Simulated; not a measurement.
**Rb₂HfF₆: input and output**

Input file of the program:

```yaml
crystal:
  lattice:
    - [6.21135, 0.0, 0.0]
    - [-3.105675, 5.379187, 0.0]
    - [0.0, 0.0, 4.875717]
  atoms:
    - { symbol: Hf, position: [0.0, 0.0, 0.0] }
    - { symbol: F, position: [0.167, 0.833, 0.206] }
    - { symbol: F, position: [0.167, 0.334, 0.206] }
    - { symbol: F, position: [0.666, 0.833, 0.206] }
    - { symbol: F, position: [0.833, 0.167, 0.794] }
    - { symbol: F, position: [0.334, 0.167, 0.794] }
    - { symbol: F, position: [0.833, 0.666, 0.794] }
    - { symbol: Rb, position: [0.3333, 0.6667, 0.691] }
    - { symbol: Rb, position: [0.6667, 0.3333, 0.309] }
  symmetry: { tolerance: 0.0003 }
kpoints:
  mp_grid: { grid: [6, 6, 7], shift: [0, 0, 0] }
  band_path:
    path:
      - [0.0, 0.0, 0.0]
      - [0.5, 1.0e-08, 0.0]
      - [0.33333333, 0.33333334, 0.0]
      - [0.0, 0.0, 0.0]
      - [0.0, 0.0, 0.5]
      - [0.5, 1.0e-08, 0.5]
      - [0.33333333, 0.33333334, 0.5]
      - [0.0, 0.0, 0.5]
      - [0.5, 1.0e-08, 0.5]
      - [0.5, 1.0e-08, 0.0]
      - [0.33333333, 0.33333334, 0.5]
    npoints: 6
magnetization:
  spin_polarized: false
scf:
  occupations: { method: fermi_dirac }
  lower_state_search: "off"
  max_iter: 200
hamiltonian:
  pseudopotentials: { kind: paw }
  xc: r2scan
total_charge: -2
basis:
  ecutwfc: 500
  fft_grid_basis: typed
output:
  forces: true
  stress: true
  eigenvalues: true
  bader: true
  populations: true
  elf: true
  write_potential: true
  volumetric_format: npy
  dos:
    e_range: [-12, 8]
    de: 0.05
    projected: { site_lists: { F: [F], Hf: [Hf], Rb: [Rb] } }
checkpoint:
  read: saved_state
```

The run starts from an earlier solution of this cell. 

Parts of the output:

```
SCF iter   1: F=-27143.6884 eV  Δρ=2.62e-3  dr2=1.50e-3  dr2_τ=8.31e-3
SCF iter   2: F=-27143.6917 eV  Δρ=4.37e-4  dr2=4.31e-4  dr2_τ=3.32e-5
SCF iter   3: F=-27143.6918 eV  Δρ=1.74e-4  dr2=8.65e-5  dr2_τ=4.37e-6
SCF iter   4: F=-27143.6918 eV  Δρ=8.35e-5  dr2=8.68e-6  dr2_τ=3.68e-6
SCF iter   5: F=-27143.6918 eV  Δρ=4.18e-5  dr2=4.56e-6  dr2_τ=2.89e-7
SCF iter   6: F=-27143.6918 eV  Δρ=1.77e-5  dr2=9.79e-7  dr2_τ=4.68e-8
SCF iter   7: F=-27143.6918 eV  Δρ=7.13e-6  dr2=9.74e-8  dr2_τ=4.26e-9
Free energy (F): -27143.6918 eV
Harris-Foulkes:  -27143.6918 eV  (|F-HF|=4.87e-8)
Internal energy: -27143.5241 eV  (E = F + TS)
E sigma→0 (E₀):  -27143.6080 eV
Entropy (-TS):   -0.1677 eV (-18.630 meV/atom)
Fermi energy:    10.5695 eV
--- Per-component energies (eV) ---
  E_band       = -662.7748
  E_kinetic    = 2087.0898
  E_local      = -13542.7104  (includes V_loc(G=0)·N_el)
  E_nonlocal   = -461.7626
  E_hartree    = 5780.7594
  E_xc         = -1026.2405
  E_vxc        = -1318.3133  (∫ρ·V_xc dr)
  E_paw        = -13442.0755  (= ΣΔE_a)
  E_vpaw       = 927.7358  (= ΣTr[D̂ρ^β])
  E_aug_tail   = 0.0062  (compensation charges beyond the density's cutoff)
  E_vtau       = 83.6870  (kinetic-family band-sum trace: ∫τ·v_τ [+ j·A + Jᵃ·Aᵃ] dr)
  E_ewald      = -6538.4299
  E_core_change = -0.1607  (= ΣΔE_core)
  E_smearing   = -0.1677  (= −TS)
  E_deformation_potential = -25.9613  (in the stress; not in F)
--- Forces (eV/Å), atoms counted from 1 ---
  atom   1  Hf     0.0000     0.0000     0.0000
  atom   2  F      1.0833    -0.6254    -0.1586
  atom   3  F      0.0000     1.2509    -0.1586
  atom   4  F     -1.0833    -0.6254    -0.1586
  atom   5  F     -1.0833     0.6254     0.1586
  atom   6  F      1.0833     0.6254     0.1586
  atom   7  F      0.0000    -1.2509     0.1586
  atom   8  Rb     0.0000     0.0000    -0.0038
  atom   9  Rb     0.0000     0.0000     0.0038
--- Stress (GPa, compression-positive) ---
        0.7368       0.0000       0.0000
        0.0000       0.7368       0.0000
        0.0000       0.0000      -6.8346
  P = ⅓ Tr σ = -1.7870 GPa (-17.870 kbar)
--- Löwdin populations: 9 sites ---
  site symbol       q [e]
     0     Hf     25.0653
     1      F      7.6301
     2      F      7.6301
     3      F      7.6301
     4      F      7.6301
     5      F      7.6301
     6      F      7.6301
     7     Rb      8.3994
     8     Rb      8.3994
  spilling = 0.0040 (of n_electrons = 88.0000)
--- Bader charges: 9 sites ---
  site symbol  charge [e]  shift [e]
     0     Hf      2.0236     0.0056
     1      F     -0.9276     0.0009
     2      F     -0.9276     0.0009
     3      F     -0.9276     0.0009
     4      F     -0.9276     0.0009
     5      F     -0.9276     0.0009
     6      F     -0.9276     0.0009
     7     Rb      0.7709     0.0000
     8     Rb      0.7709     0.0000
```

Origin: a database entry at a rescaled volume. Caveats: many states at the Fermi level without spin polarisation, so a magnetic state may lie lower; charged cell with a uniform background.

Cost: the run behind this (9 atoms in its input) took 2.4 min on one thread (processor not recorded). The program was a development build.
